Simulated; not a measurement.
Geometry optimisation: input, command and trajectory.

```yaml
crystal:
  lattice:
    - [3.3182451727, -6.0210598252, 0.0]
    - [3.3182451727, 6.0210598252, 0.0]
    - [0.0, 0.0, 6.6035797479]
  atoms:
    - { symbol: Sn, position: [0.4653318029, 0.2053233403, 0.8336529799] }
    - { symbol: Sn, position: [0.5346681971, 0.7946766597, 0.8336529799] }
    - { symbol: Sn, position: [0.9653318029, 0.7053233403, 0.6663470201] }
    - { symbol: Sn, position: [0.7946766597, 0.5346681971, 0.1663470201] }
    - { symbol: Sn, position: [0.7053233403, 0.9653318029, 0.3336529799] }
    - { symbol: Sn, position: [0.2053233403, 0.4653318029, 0.1663470201] }
    - { symbol: Sn, position: [0.2946766597, 0.0346681971, 0.3336529799] }
    - { symbol: Sn, position: [0.0346681971, 0.2946766597, 0.6663470201] }
    - { symbol: Au, position: [0.0, 0.0, 0.0] }
    - { symbol: Au, position: [0.5, 0.5, 0.5] }
basis:
  ecutwfc: 420
kpoints:
  mp_grid: { grid: [6, 6, 6] }
hamiltonian:
  xc: pbe
  dispersion: d3bj
scf:
  occupations: { method: gaussian, width: 0.1 }
output:
  forces: true
  stress: true
  eigenvalues: true
  write_density: true
  write_potential: true
  elf: true
  volumetric_format: npy
relax:
  adjacent_minimum: "off"
  f_tol: 0.005
  max_steps: 50
  cell: { stress_tol: 0.05 }
```

```bash
dft run input.yaml --threads 2 --pin off --max-ram 5120MiB --backend cpu --events-out ev --progress --plain --runs-dir out
```

Computed with DFT PBE+D3(BJ), scalar-relativistic, plane waves, PAW.

Of 5 frames 5 are shown, positions in Å and forces in eV/Å; the SCF threshold varies from step to step. Steps run on the plane waves of an earlier cell, with a Pulay correction in the pressure. The basis is chosen afresh for the last frame, the zero of the energies, and at times for earlier ones too; energy and pressure step there, also at an unchanged geometry.

```xyz
10
Lattice="3.3182 -6.0211 0.0000 3.3182 6.0211 0.0000 0.0000 0.0000 6.6036" Properties=species:S:1:pos:R:3:forces:R:3 pbc="T T T" step=1 free_energy_over_end_meV_per_atom=9.90 pressure_GPa=-2.49
Sn    2.2254   -1.5655    5.5051    0.0031   -0.0093    0.0028
Sn    4.4111    1.5655    5.5051   -0.0031    0.0093    0.0028
Sn    5.5436   -1.5655    4.4003    0.0031   -0.0093   -0.0028
Sn    4.4111   -1.5655    1.0985   -0.0031   -0.0093   -0.0028
Sn    5.5436    1.5655    2.2033    0.0031    0.0093    0.0028
Sn    2.2254    1.5655    1.0985    0.0031    0.0093   -0.0028
Sn    1.0928   -1.5655    2.2033   -0.0031   -0.0093    0.0028
Sn    1.0928    1.5655    4.4003   -0.0031    0.0093   -0.0028
Au    0.0000    0.0000    0.0000    0.0000    0.0000    0.0000
Au    3.3182    0.0000    3.3018    0.0000    0.0000    0.0000
10
Lattice="3.2437 -5.8381 0.0000 3.2437 5.8381 0.0000 0.0000 0.0000 6.4517" Properties=species:S:1:pos:R:3:forces:R:3 pbc="T T T" step=2 free_energy_over_end_meV_per_atom=4.11 pressure_GPa=2.02
Sn    2.1922   -1.5404    5.3831    0.0152   -0.0117   -0.0025
Sn    4.2952    1.5404    5.3831   -0.0152    0.0117   -0.0025
Sn    5.4359   -1.5404    4.2945    0.0152   -0.0117    0.0025
Sn    4.2952   -1.5404    1.0686   -0.0152   -0.0117    0.0025
Sn    5.4359    1.5404    2.1572    0.0152    0.0117   -0.0025
Sn    2.1922    1.5404    1.0686    0.0152    0.0117    0.0025
Sn    1.0515   -1.5404    2.1572   -0.0152   -0.0117   -0.0025
Sn    1.0515    1.5404    4.2945   -0.0152    0.0117    0.0025
Au    0.0000    0.0000    0.0000    0.0000    0.0000    0.0000
Au    3.2437    0.0000    3.2258    0.0000    0.0000    0.0000
10
Lattice="3.2759 -5.9195 0.0000 3.2759 5.9195 0.0000 0.0000 0.0000 6.5135" Properties=species:S:1:pos:R:3:forces:R:3 pbc="T T T" step=3 free_energy_over_end_meV_per_atom=-0.21 pressure_GPa=-0.17
Sn    2.2079   -1.5541    5.4323    0.0012   -0.0093   -0.0039
Sn    4.3438    1.5541    5.4323   -0.0012    0.0093   -0.0039
Sn    5.4838   -1.5541    4.3380    0.0012   -0.0093    0.0039
Sn    4.3438   -1.5541    1.0812   -0.0012   -0.0093    0.0039
Sn    5.4838    1.5541    2.1755    0.0012    0.0093   -0.0039
Sn    2.2079    1.5541    1.0812    0.0012    0.0093    0.0039
Sn    1.0679   -1.5541    2.1755   -0.0012   -0.0093   -0.0039
Sn    1.0679    1.5541    4.3380   -0.0012    0.0093    0.0039
Au    0.0000    0.0000    0.0000    0.0000    0.0000    0.0000
Au    3.2759    0.0000    3.2568    0.0000    0.0000    0.0000
10
Lattice="3.2732 -5.9157 0.0000 3.2732 5.9157 0.0000 0.0000 0.0000 6.5051" Properties=species:S:1:pos:R:3:forces:R:3 pbc="T T T" step=4 free_energy_over_end_meV_per_atom=-0.28 pressure_GPa=-0.01
Sn    2.2068   -1.5555    5.4246    0.0012   -0.0018   -0.0030
Sn    4.3397    1.5555    5.4246   -0.0012    0.0018   -0.0030
Sn    5.4800   -1.5555    4.3331    0.0012   -0.0018    0.0030
Sn    4.3397   -1.5555    1.0806   -0.0012   -0.0018    0.0030
Sn    5.4800    1.5555    2.1720    0.0012    0.0018   -0.0030
Sn    2.2068    1.5555    1.0806    0.0012    0.0018    0.0030
Sn    1.0665   -1.5555    2.1720   -0.0012   -0.0018   -0.0030
Sn    1.0665    1.5555    4.3331   -0.0012    0.0018    0.0030
Au    0.0000    0.0000    0.0000    0.0000    0.0000    0.0000
Au    3.2732    0.0000    3.2526    0.0000    0.0000    0.0000
10
Lattice="3.2732 -5.9157 0.0000 3.2732 5.9157 0.0000 0.0000 0.0000 6.5051" Properties=species:S:1:pos:R:3:forces:R:3 pbc="T T T" step=5 free_energy_over_end_meV_per_atom=0.00 pressure_GPa=-0.01
Sn    2.2068   -1.5555    5.4246    0.0013   -0.0020   -0.0029
Sn    4.3397    1.5555    5.4246   -0.0013    0.0020   -0.0029
Sn    5.4800   -1.5555    4.3331    0.0013   -0.0020    0.0029
Sn    4.3397   -1.5555    1.0806   -0.0013   -0.0020    0.0029
Sn    5.4800    1.5555    2.1720    0.0013    0.0020   -0.0029
Sn    2.2068    1.5555    1.0806    0.0013    0.0020    0.0029
Sn    1.0665   -1.5555    2.1720   -0.0013   -0.0020   -0.0029
Sn    1.0665    1.5555    4.3331   -0.0013    0.0020    0.0029
Au    0.0000    0.0000    0.0000    0.0000    0.0000    0.0000
Au    3.2732    0.0000    3.2526    0.0000    0.0000    0.0000
```

It took 3.1 min on 2 threads of Intel(R) Xeon(R) Platinum 8259CL CPU @ 2.50GHz (Skylake/Cascade Lake), on a shared host, peak memory 1.2 GiB.

Spin–orbit coupling is left out, which can shift energies with elements as heavy as these.